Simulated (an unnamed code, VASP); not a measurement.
**Cross-check of B27P26 (V_P) between VASP and the unnamed code**

One calculation is typed for both programs; each brings its own data sets. How far apart do they land? The cell is taken from a series of runs on this material, whose earlier steps may have relaxed, scaled, displaced or heated it; both programs get it as it stands.

Method: plane waves, with VASP 6.6.1 beside it; r2SCAN, in the unnamed code.

### 1. Set-up

The cell holds 53 atoms: 27 B and 26 P. Cell: a = 9.767 Å, b = 9.767 Å, c = 9.767 Å, α = 60.0°, β = 60.0°, γ = 60.0°. It derives from BP (BP (F-43m)). Nearest the centre at fractional (0.250, 0.583, 0.583): B9 at 2.16 Å, B15 at 2.16 Å, B17 at 2.17 Å, B18 at 2.22 Å, P50 at 3.22 Å, P30 at 3.22 Å, P52 at 3.22 Å, P37 at 3.23 Å. The cell carries charge −1.

Structure file:

```cif
data_structure
_symmetry_space_group_name_H-M 'P 1'
_symmetry_Int_Tables_number 1
_cell_length_a 9.7674
_cell_length_b 9.7674
_cell_length_c 9.7674
_cell_angle_alpha 60.000
_cell_angle_beta 60.000
_cell_angle_gamma 60.000
_cell_volume 658.91
loop_
_atom_site_label
_atom_site_type_symbol
_atom_site_fract_x
_atom_site_fract_y
_atom_site_fract_z
_atom_site_occupancy
B1 B 0.00005 0.99985 0.99898 1
B2 B 0.00064 0.99885 0.33272 1
B3 B 0.00054 0.99877 0.66576 1
B4 B 0.00064 0.33359 0.99798 1
B5 B 0.00014 0.33308 0.33220 1
B6 B 0.00063 0.33357 0.66536 1
B7 B 0.00054 0.66664 0.99789 1
B8 B 0.00063 0.66623 0.33270 1
B9 B 0.97950 0.67313 0.67225 1
B10 B 0.33265 0.00058 0.99969 1
B11 B 0.33369 0.99876 0.33261 1
B12 B 0.33276 0.00078 0.66484 1
B13 B 0.33369 0.33348 0.99789 1
B14 B 0.33328 0.33357 0.33270 1
B15 B 0.34018 0.31245 0.67225 1
B16 B 0.33275 0.66570 0.99991 1
B17 B 0.34017 0.67312 0.31158 1
B18 B 0.34325 0.67620 0.67533 1
B19 B 0.66680 0.99975 0.99886 1
B20 B 0.66691 0.99986 0.33213 1
B21 B 0.66763 0.00058 0.66472 1
B22 B 0.66691 0.33299 0.99898 1
B23 B 0.66590 0.33359 0.33272 1
B24 B 0.66582 0.33349 0.66576 1
B25 B 0.66763 0.66559 0.99969 1
B26 B 0.66581 0.66663 0.33261 1
B27 B 0.66783 0.66570 0.66484 1
P28 P 0.25034 0.24954 0.24869 1
P29 P 0.25023 0.25241 0.58231 1
P30 P 0.25051 0.25238 0.91206 1
P31 P 0.25023 0.58318 0.25152 1
P32 P 0.25084 0.58379 0.91317 1
P33 P 0.25048 0.91295 0.25149 1
P34 P 0.25084 0.91406 0.58291 1
P35 P 0.25014 0.91644 0.91559 1
P36 P 0.58325 0.24997 0.24909 1
P37 P 0.58000 0.25237 0.58258 1
P38 P 0.58331 0.24990 0.91539 1
P39 P 0.58000 0.58343 0.25149 1
P40 P 0.58111 0.58378 0.58291 1
P41 P 0.58350 0.58309 0.91559 1
P42 P 0.58332 0.91627 0.24903 1
P43 P 0.58350 0.91645 0.58222 1
P44 P 0.58345 0.91639 0.91548 1
P45 P 0.91670 0.24964 0.24878 1
P46 P 0.91661 0.24956 0.58240 1
P47 P 0.91702 0.24996 0.91533 1
P48 P 0.91659 0.58329 0.24869 1
P49 P 0.91946 0.58317 0.58231 1
P50 P 0.91943 0.58345 0.91206 1
P51 P 0.91703 0.91619 0.24909 1
P52 P 0.91943 0.91294 0.58258 1
P53 P 0.91695 0.91625 0.91539 1
```

### 2. VASP: single point, r2SCAN

With cell and atoms fixed, the geometry can't cause a difference; cores, projectors, grids and the points listed under the comparison can.

Lines of VASP's logs that name or quote its potential files are left out.

Input file INCAR:

```
SYSTEM = B27P26
PREC = Accurate
ENCUT = 460
EDIFF = 1E-06
NELM = 120
ISMEAR = 0
SIGMA = 0.01
LREAL = Auto
ALGO = Normal
METAGGA = R2SCAN
LASPH = .TRUE.
NELECT = 212
NBANDS = 144
LORBIT = 11
LWAVE = .FALSE.
LCHARG = .FALSE.
ISIF = 2
ISYM = 0
GGA_COMPAT = .FALSE.
EFERMI = MIDGAP
LMIXTAU = .TRUE.
KPAR = 4
```

Input file POSCAR:

```
B27P26
1.0
    0.0000000000      6.9066245691      6.9066245691
    6.9066245691      0.0000000000      6.9066245691
    6.9066245691      6.9066245691      0.0000000000
B P
27 26
Direct
    0.0000456679      0.9998542615      0.9989842875
    0.0006393061      0.9988458664      0.3327215838
    0.0005445404      0.9987701150      0.6657605613
    0.0006429426      0.3335894344      0.9979763541
    0.0001352617      0.3330817534      0.3322043403
    0.0006265547      0.3335730465      0.6653616336
    0.0005384498      0.6666374909      0.9978931398
    0.0006269969      0.6662303038      0.3327001778
    0.9795045866      0.6731261291      0.6722507578
    0.3326482661      0.0005797641      0.9996925840
    0.3336876181      0.9987614765      0.3326133534
    0.3327557201      0.0007793620      0.6648366900
    0.3336909992      0.3334849416      0.9978931398
    0.3332838120      0.3335734886      0.3327001778
    0.3401796373      0.3124510783      0.6722507578
    0.3327535142      0.6657000060      0.9999148857
    0.3401709308      0.6731174225      0.3115771103
    0.3432505854      0.6761970772      0.6753286246
    0.6668018987      0.9997483905      0.9988611558
    0.6669111297      0.9998576215      0.3321298600
    0.6676326883      0.0005791801      0.6647208977
    0.6669077697      0.3329921596      0.9989842875
    0.6658993746      0.3335857979      0.3327215838
    0.6658236232      0.3334910322      0.6657605613
    0.6676332724      0.6655947579      0.9996925840
    0.6658149847      0.6666341098      0.3326133534
    0.6678328702      0.6657022119      0.6648366900
    0.2503419820      0.2495376102      0.2486852812
    0.2502270258      0.2524088651      0.5823061194
    0.2505078524      0.2523759228      0.9120599835
    0.2502343630      0.5831808548      0.2515227574
    0.2508408156      0.5837873074      0.9131737195
    0.2504836226      0.9129478008      0.2514949349
    0.2508363375      0.9140593712      0.5829130526
    0.2501391452      0.9164428488      0.9155869207
    0.5832478775      0.2499724410      0.2490850764
    0.5799982693      0.2523733219      0.5825769683
    0.5833079830      0.2498994213      0.9153907951
    0.5800013091      0.5834301144      0.2514949349
    0.5811128795      0.5837828293      0.5829130526
    0.5834963570      0.5830856370      0.9155869207
    0.5833209156      0.9162674074      0.2490296935
    0.5834998397      0.9164463315      0.5822173175
    0.5834455144      0.9163920062      0.9154787039
    0.9166952482      0.2496417400      0.2487762329
    0.9166086292      0.2495551209      0.5824037454
    0.9170178959      0.2499643877      0.9153291383
    0.9165911184      0.5832884738      0.2486852812
    0.9194623734      0.5831735175      0.5823061194
    0.9194294310      0.5834543442      0.9120599835
    0.9170259492      0.9161943692      0.2490850764
    0.9194268301      0.9129447611      0.5825769683
    0.9169529296      0.9162544747      0.9153907951
```

Input file KPOINTS:

```
Points of the shifted mesh
8
Reciprocal
 0.2500000000  0.2500000000  0.2500000000 1
 0.2500000000  0.2500000000  0.7500000000 1
 0.2500000000  0.7500000000  0.2500000000 1
 0.2500000000  0.7500000000  0.7500000000 1
 0.7500000000  0.2500000000  0.2500000000 1
 0.7500000000  0.2500000000  0.7500000000 1
 0.7500000000  0.7500000000  0.2500000000 1
 0.7500000000  0.7500000000  0.7500000000 1
```

The projector-augmented-wave data sets are B and P (PBE family, release 64).

Command:

```
$ mpirun -np 8 vasp_std
```

Numbers of over 12 decimals in the logs are rounded to 6 here.

The log of the run:

```text
[banner, memory and clock lines left out]
running    8 mpi-ranks, on    1 nodes
[...]
|                                                                             |
|           W    W    AA    RRRRR   N    N  II  N    N   GGGG   !!!           |
|           W    W   A  A   R    R  NN   N  II  NN   N  G    G  !!!           |
|           W    W  A    A  R    R  N N  N  II  N N  N  G       !!!           |
|           W WW W  AAAAAA  RRRRR   N  N N  II  N  N N  G  GGG   !            |
|           WW  WW  A    A  R   R   N   NN  II  N   NN  G    G                |
|           W    W  A    A  R    R  N    N  II  N    N   GGGG   !!!           |
|                                                                             |
|     For optimal performance we recommend to set                             |
|       NCORE = 2 up to number-of-cores-per-socket                            |
|     NCORE specifies how many cores store one orbital (NPAR=cpu/NCORE).      |
|     This setting can greatly improve the performance of VASP for DFT.       |
[...]
DAV:   5    -0.492523991647E+03   -0.45243E-01   -0.45118E-01  2904   0.138E+00BRMIX: very serious problems
 the old and the new charge density differ
 old charge density:   211.00000 new  212.00000
BRMIX: very serious problems
 the old and the new charge density differ
 old charge density:   211.00000 new  212.00000
BRMIX: very serious problems
 the old and the new charge density differ
 old charge density:   211.00000 new  212.00000
BRMIX: very serious problems
 the old and the new charge density differ
 old charge density:   211.00000 new  212.00000
    0.384E+01
DAV:   6    -0.464960767386E+03    0.27563E+02   -0.23997E+01  2576   0.104E+01    0.234E+01
DAV:   7    -0.436773412682E+03    0.28187E+02   -0.59766E+00  2840   0.598E+00    0.472E+00
DAV:   8    -0.441935821159E+03   -0.51624E+01   -0.97847E+00  2472   0.768E+00    0.207E+00
DAV:   9    -0.444059751972E+03   -0.21239E+01   -0.12129E+00  2624   0.328E+00    0.124E+00
[...]
DAV:  17    -0.444131681079E+03    0.32854E-04   -0.20752E-05  2584   0.155E-02    0.158E-02
DAV:  18    -0.444131662197E+03    0.18882E-04   -0.56362E-05  2512   0.276E-02    0.889E-03
DAV:  19    -0.444131661856E+03    0.34109E-06   -0.22081E-06  2008   0.539E-03
   1 F= -.44413166E+03 E0= -.44413166E+03  d E =-.285326E-84
```

From OUTCAR (step 2):

```text
  Total      -20.2012060    -20.1948214    -20.2061713     -0.3326908     -0.3112325     -0.3355372
  in kB      -49.1202237    -49.1046993    -49.1322971     -0.8089541     -0.7567771     -0.8158753
  external PRESSURE =     -49.1190734 kB  Pullay stress =       0.0000000 kB

 POSITION                                       TOTAL-FORCE (eV/Angst)
 -----------------------------------------------------------------------------------
     13.80523      6.89992      6.90593        -0.003802     -0.000498      0.000526
      9.19664      2.30240      6.90307         0.000586      0.002963      0.000504
     11.49629      4.60192      6.90189        -0.002051      0.002613      0.001214
      9.19662      6.89709      2.30842         0.000506      0.000146      0.004406
      4.59488      2.29534      2.30140         0.000726      0.001168      0.000455
      6.89927      4.59973      2.30819        -0.001171     -0.000636      0.000495
     11.49629      6.89579      4.60793        -0.001614      0.002307      0.002529
      6.89924      2.30217      4.60573        -0.001568      0.001558     -0.001593
      9.29201     11.40805     11.41410         0.004694     -0.009682     -0.008058
      6.90851      9.20198      2.30148         0.001916      0.000748      0.000840
      9.19531      4.60189      9.20273         0.001371      0.003083     -0.001563
      4.59716      6.89000      2.30360        -0.001605     -0.005765     -0.001431
      9.19533      9.19675      4.60793         0.001542     -0.002141      0.002605
      4.60170      4.59970      4.60573         0.000543     -0.000906     -0.001319
[...]
-----------------------------------------------------------------------------------
    total drift:                                0.003100     -0.008791     -0.001313

  FREE ENERGIE OF THE ION-ELECTRON SYSTEM (eV)
  ---------------------------------------------------
  free  energy   TOTEN  =      -444.1316618561 eV

  energy  without entropy=     -444.1316618561  energy(sigma->0) =     -444.13166186

[... 2 further parts left out ...]
```

The run ends at a pressure of -4.91 GPa, with forces up to 0.015 eV/Å.

### 3. The unnamed code: single point, r2SCAN

The unnamed code runs on its PAW soft_1 files.

The same cell, functional and mesh now go to the unnamed code.

Input file input.yaml:

```yaml
crystal:
  checkpoint: "../qm1.relax.run"
  host: checkpoint
total_charge: -1
basis:
  ecutwfc: 500
  xc_grid: 2
hamiltonian:
  xc: r2scan
  pseudopotentials: { kind: paw, paw: { folder: soft_1 } }
kpoints:
  mp_grid: { grid: [2, 2, 2], shift: [0.5, 0.5, 0.5] }
scf:
  occupations: { method: fixed }
  max_iter: 60
output:
  forces: true
  eigenvalues: true
  charged_corrections:
    epsilon: 9.31
    static_epsilon: 9.42
    defect_position: [0.25, 0.583333, 0.583333]
  eigenstates: { localisation: true }
  populations: true
  band_densities: [{ bands: [v1, v1] }, { bands: [c1, c1] }]
  write_density: true
  write_potential: true
  volumetric_format: npy
checkpoint:
  read: "../qm1.relax.run"
  write: "../qm1.point.run"
  compress: false
  write_wavefunctions: false
  write_every: 100000
```

Command:

```
$ dft run input.yaml --threads 4 --pin off --max-ram 7536MiB --backend cpu --events-out ev --progress --plain --runs-dir out
```

The log of the run:

```text
crystal.checkpoint: the structure is that of <dir>, a `relax` run, at its step 7: its result, under r2scan at a charge of -1 e; 53 atoms read, 0 with a starting moment; crystal.structure_sha256 for this input is
Engine: dft, x86_64-unknown-linux-gnu
Pseudopotentials: kind: paw
Pseudopotential: B, paw, valence charge 3, recommended cutoff 500 eV (meta_gga), soft_1/B.paw
Pseudopotential: P, paw, valence charge 5, recommended cutoff 500 eV (meta_gga), soft_1/P.paw
Functional definition: r2SCAN
  parameter k0 = 0.174
  parameter k1 = 0.065
  parameter a1 = 4.9479
  exchange = r2scan_x(k0 = k0, k1 = k1, a1 = a1)
  correlation = r2scan_c
Crystal: 53 atoms, lattice volume = 658.912 Å³
Basis set: ecut = 500 eV, 16625 PW (Γ), exchange–correlation on 144×144×144 points (8 copies of the dense FFT grid, shifted against one another)
Bands: 159, of which v1, the nominal top of the filled ones, is band 106 counted from 1 (105 counted from 0)
Symmetry: 1 space group operations
Space group: P1 (ITA 1), of the structure as read, at distance tolerance 8.7e-5 Å
k-points: 4 of 8 (time reversal used)
Non-local potential: B, projectors of the file, l = 0: 2, l = 1: 2, l = 2: 1
Non-local potential: P, projectors of the file, l = 0: 2, l = 1: 2, l = 2: 1
PAW form: soft (Blöchl's): semilocal exchange-correlation on the pseudo side does not see the compensation charge
PAW frozen core: B, regenerated for the run's functional (the file was generated under x = pbe(κ = 0.804, μ = 0.219515), c = pbe(β = 0.066725))
PAW frozen core: P, regenerated for the run's functional (the file was generated under x = pbe(κ = 0.804, μ = 0.219515), c = pbe(β = 0.066725))
PAW one-centre angular grid: B, 302 points (default); XC on 223 of its mesh's 2233 points in the sphere
PAW one-centre angular grid: P, 302 points (default); XC on 160 Gauss nodes
Initial density: read from a saved state, or passed on in memory by an earlier SCF of this step, an earlier step, the calling program or the single point that the run made first
Initial wavefunctions: those read from a saved state, or passed on in memory by an earlier step or the calling program
Functional: x = r2scan, c = r2scan; τ floored in thin density (d = 2e-4 eV/Å³)
SCF iter   1: F=—  HF=-23975.503403 eV  |F-HF|=—  |Δ(HF+E_count)|=         —  Δρ=1.47e-6  dr2=1.37e-8  dr2_τ=1.60e-10  ethr=2.05e-11  ⟨swp⟩=3.0  Hψ=1486  notcnv=0
preconditioner: auto → Resta (q_TF=auto, 2.258 Å⁻¹)  ε∞=4.6  [insulator: Δε(μ)=0.276 eV  Ē_g=11.027 eV  n_scr=136 (ndim 8)  ℏωp=21.1 eV  f_vac=0.000  ε∞_Penn≈4.6]
SCF iter   2: F=-23975.503403 eV  HF=-23975.503403 eV  |F-HF|=4.02e-9  |Δ(HF+E_count)|=   5.70e-9  Δρ=9.45e-7  dr2=5.89e-9  dr2_τ=6.27e-11  ethr=6.46e-12  ⟨swp⟩=9.0  Hψ=3190  notcnv=0
SCF 1 converged in 2 iterations: F = -23975.503403 eV  dr2 = 5.89e-9
  greatest PAW one-centre occupation: 0.762 electrons in one spin orbital (limit 2), on the P atom at site 28 (counted from 0), in its partial waves of l = 0
SCF converged after 2 iterations
Free energy (F): -23975.503403 eV
Harris-Foulkes:  -23975.503403 eV  (|F-HF|=4.02e-9)
Internal energy: -23975.503403 eV  (E = F + TS)
E sigma→0 (E₀):  -23975.503403 eV
Fermi energy:    9.693778 eV
--- Per-component energies (eV) ---
  E_band       = 346.551029
  E_kinetic    = 3136.967276
  E_local      = -1935.701151  (includes V_loc(G=0)·N_el)
  E_nonlocal   = 1018.000401
  E_hartree    = 559.766252
  E_xc         = -2656.860842
  E_vxc        = -2856.003310  (∫ρ·V_xc dr)
  E_paw        = -16863.584071  (= ΣΔE_a)
  E_vpaw       = -266.484600  (= ΣTr[D̂ρ^β])
  E_aug_tail   = 0.000003  (compensation charges beyond the density's cutoff)
  E_vtau       = 130.239769  (kinetic-family band-sum trace: ∫τ·v_τ [+ j·A + Jᵃ·Aᵃ] dr)
  E_ewald      = -7231.231433
  E_core_change = -2.859838  (= ΣΔE_core)
  E_smearing   = -0.000000  (= −TS)
  E_closure    = 0.000000  (closes the sum)
  E_deformation_potential = -15.167593  (in the stress; not in F)
  Σ components = -23975.503403   (vs F -23975.503403, Δ=0.00e0)
--- Forces (eV/Å), atoms counted from 1 ---
  atom   1  B     -0.00200523    -0.00070236    -0.00107188
  atom   2  P     -0.00336296    -0.00460812    -0.00273450
  atom   3  B     -0.00021087    -0.00009401    -0.00044803
  atom   4  P      0.00257395     0.00434545     0.00147808
  atom   5  B     -0.00002031     0.00181125    -0.00010024
  atom   6  P      0.00363951     0.00149369     0.00049845
  atom   7  B      0.00074107     0.00056412     0.00059866
  atom   8  P      0.00396972     0.00085113     0.00124386
  atom   9  B      0.00281052    -0.00020359     0.00085367
  atom  10  B      0.00002109    -0.00117795    -0.00211959
  atom  11  P     -0.00237274    -0.00313641    -0.00400655
  atom  12  B      0.00107837     0.00105467     0.00223154
  atom  13  P      0.00160618     0.00390594     0.00303281
[...]
atom  43  P     -0.00316955    -0.00415450     0.00023239
  atom  44  B     -0.00102586     0.00118846     0.00132249
  atom  45  P      0.00475004     0.00122630     0.00354095
  atom  46  B      0.00469753     0.00152963     0.00142602
  atom  47  P      0.00246260     0.00486990     0.00135735
  atom  48  B     -0.00077985     0.00132798    -0.00086829
  atom  49  P      0.00455192    -0.00282454     0.00100142
  atom  50  B      0.00297662     0.00157988     0.00006426
  atom  51  P      0.00218520     0.00221990     0.00442526
  atom  52  B     -0.00431415     0.00022980    -0.00056763
  atom  53  P     -0.00253096    -0.00016244    -0.00012380
  max |Σ_I F_I| component: 7.67e-3 eV/Å
--- Charged-cell corrections in eV (Makov–Payne, q = -1.000 e, ε = 9.310 of the electrons, 9.420 with the ions) ---
  F (periodic)     = -23975.503403  (uncorrected; the corrections below are reported, never added to it)
  E_corr1          = +0.256686  (monopole, q²α_M/2εL)
  F Makov-Payne    = n/a  (the rows are of the electrons' constant alone; dft place-levels tells what screens the charge)
  no potential alignment in this run, which stands beside a crystal: run the host's input off dft write-host-input, and read the two finished runs by dft place-levels (neither reads a slab, a wire or a sheet, whose cell leaves a vacuum)
--- Band table (eV) ---
  k-point 0: bands = [... 102 lower, 7.5285, 7.7558, 7.7559, 9.6938, 10.0360, 10.0363, 10.2994, 10.3068, ... 49 higher]
  k-point 1: bands = [... 102 lower, 7.2503, 7.4889, 8.1888, 9.2639, 9.9702, 10.1283, 10.1508, 10.9362, ... 49 higher]
  k-point 2: bands = [... 102 lower, 7.2503, 7.4888, 8.1888, 9.2639, 9.9702, 10.1283, 10.1508, 10.9360, ... 49 higher]
  k-point 3: bands = [... 102 lower, 7.2503, 7.4888, 8.1887, 9.2639, 9.9702, 10.1284, 10.1508, 10.9361, ... 49 higher]
--- Löwdin populations: 53 sites ---
  site symbol       q [e]
     0      B      3.6103
     1      P      4.3572
     2      B      3.6070
     3      P      4.3181
     4      B      3.6051
     5      P      4.3173
     6      B      3.6070
     7      P      4.3181
     8      B      3.6088
     9      B      3.6048
    10      P      4.3111
    11      B      3.6051
    12      P      4.3174
    13      B      3.6047
    14      P      4.3111
    15      B      3.6124
    16      P      4.3633
    17      B      3.6039
    18      P      4.3483
    19      B      3.6051
    20      P      4.3172
    21      B      3.6014
    22      P      4.3475
    23      B      3.6051
[...]
45      B      3.6051
    46      P      4.3173
    47      B      3.6039
    48      P      4.3484
    49      B      3.6050
    50      P      4.3173
    51      B      3.6013
    52      P      4.3475
  spilling = 0.008812 (of n_electrons = 212.000000)
--- Band densities, each state counted as filled ---
  window                                       electrons  max residual (eV)  cut levels
  bands: [v1, v1]                               2.000000             2.2e-9           0
  bands: [c1, c1]                               2.000000             3.2e-5           1
```

Wall time 19 s (4 threads of Intel Xeon Platinum 8375C at 2.90GHz (Ice Lake), shared host); peak memory 2.6 GiB.

### 4. Side by side

Known differences besides the potentials themselves: VASP keeps PBE cores, the unnamed code makes them for the functional; fixed occupations in the unnamed code, narrow Gaussian smearing in VASP; the cutoff is 500 eV in the unnamed code and 460 eV in VASP (PREC = Accurate, projectors in real space). Total energies have different zeros and are not compared.

The two programs side by side:

```csv
quantity,unnamed code,VASP,difference
gap on the k mesh (eV),0.276,0.275,+0.001
```

The largest component of a force difference here is 11 meV/Å. A gap on the mesh is an upper bound, since the band edges may lie between its points. The cell carries a charge of -1 e against a uniform background, so its pressure also hangs on how the neutralising background is counted, and in a defect's cell a gap may be the spacing between its levels.

### 5. Outcome

```json
{"difference in gap on the k mesh (single point, r2SCAN)": "0.0011 eV"}
```

**Reading.** The difference in gap on the k mesh is 0.0011 eV (single point, r2SCAN), within the 0.08 eV picked in this series as the mark of a large difference. Such differences can come from data sets, numerical settings and the points named under the comparisons, not from the functional's error against experiment.

[Lines on the potential files, build, host, timing and source positions are cut from VASP's logs without a mark.]

[Logs are printed without paths, hosts, clocks, repeated set-up lines and the standing remarks that a program may print on its own settings, such as how far it seeks lower states.]

[Hosts, paths, dates, database ids (printed as entryN), source tags and the programs' standing remarks are cut or masked in the printed files.]

[VASP runs that did not converge can be left out without a line of their own.]
